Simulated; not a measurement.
YPt3, DFT, PBEsol, all-electron LAPW, scalar-relativistic, run on 1 thread of Arm Neoverse V1 on a shared host.

The cell is COD entry 1538851, as deposited and not checked against the literature; nothing was relaxed. The listed cell was then made from it by scaling, straining or moving an atom.

Command: `dft run input.yaml --threads 1 --pin off --max-ram 4096MiB --backend cpu --events-out ev --progress --plain --runs-dir out`

```yaml
crystal:
  lattice:
    - [4.1297390459, 0.0, 0.0]
    - [0.0, 4.1297390459, 0.0]
    - [0.0, 0.0, 4.1297390459]
  atoms:
    - { symbol: "Y", position: [0.0, 0.0, 0.0] }
    - { symbol: Pt, position: [0.0, 0.5, 0.5] }
    - { symbol: Pt, position: [0.5, 0.0, 0.5] }
    - { symbol: Pt, position: [0.5, 0.5, 0.0] }
kpoints:
  mp_grid: { grid: [8, 8, 8] }
  band_path:
    path:
      - [0.0, 0.0, 0.0]
      - [0.0, 0.5, 0.0]
      - [0.5, 0.5, 0.0]
      - [0.0, 0.0, 0.0]
      - [0.5, 0.5, 0.5]
      - [0.0, 0.5, 0.0]
      - [0.5, 0.5, 0.5]
      - [0.5, 0.5, 0.0]
    npoints: 5
scf:
  occupations: { method: fermi_dirac, width: 0.08 }
hamiltonian:
  xc: pbesol
  pseudopotentials: { kind: all_electron, lapw: { basis_error: 0.0005 } }
output:
  forces: true
  stress: true
  eigenvalues: true
```

How large is the problem that the program sets up?

35 irreducible k-points, 691 plane waves at Γ, 92 bands.

About how long does it take, and how much memory does it use?

2.5 min of wall time for 12 SCF iterations, with a peak of 0.74 GiB. Times on shared machines scatter by tens of per cent.
